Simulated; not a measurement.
The system is SrAs2Ru2.

```
CELL_PARAMETERS angstrom
-2.08740 2.08740 5.70048
2.08740 -2.08740 5.70048
2.08740 2.08740 -5.70048
ATOMIC_POSITIONS crystal
Ru 0.75000 0.25000 0.50000
Ru 0.25000 0.75000 0.50000
Sr 0.00000 0.00000 0.00000
As 0.35678 0.35678 0.00000
As 0.64322 0.64322 0.00000
```

The cell is a database's computed one.

Program: an electronic-structure code. Alike in all runs: task band structure; potentials or basis built-in PAW; no spin polarisation; cell as given; k mesh 9 × 9 × 9; smearing fermi-dirac 0.05 eV.

Task: Order these runs on this cell by their pressure, lowest first.
A. level BLYP; cutoff (eV) 420
B. level r2SCAN; cutoff (eV) 500
C. level revPBE; cutoff (eV) 420

Result: B (-0.3 GPa), C (4.1 GPa), A (8.5 GPa).

Caveats: the PAW data sets come from PBE, with cores solved anew for the run's functional, which leaves a small shift of forces and pressure.

Runs at the PBE level aren't shown here.

Wall-clock times with 5 atoms in the input: BLYP band structure, 9 s; revPBE band structure, 13 s; r2SCAN band structure, 19 s. They ran on 2 threads of Intel Xeon 6975P-C (Granite Rapids). This isn't a like-for-like benchmark. The hosts were shared, and the program was a development build.
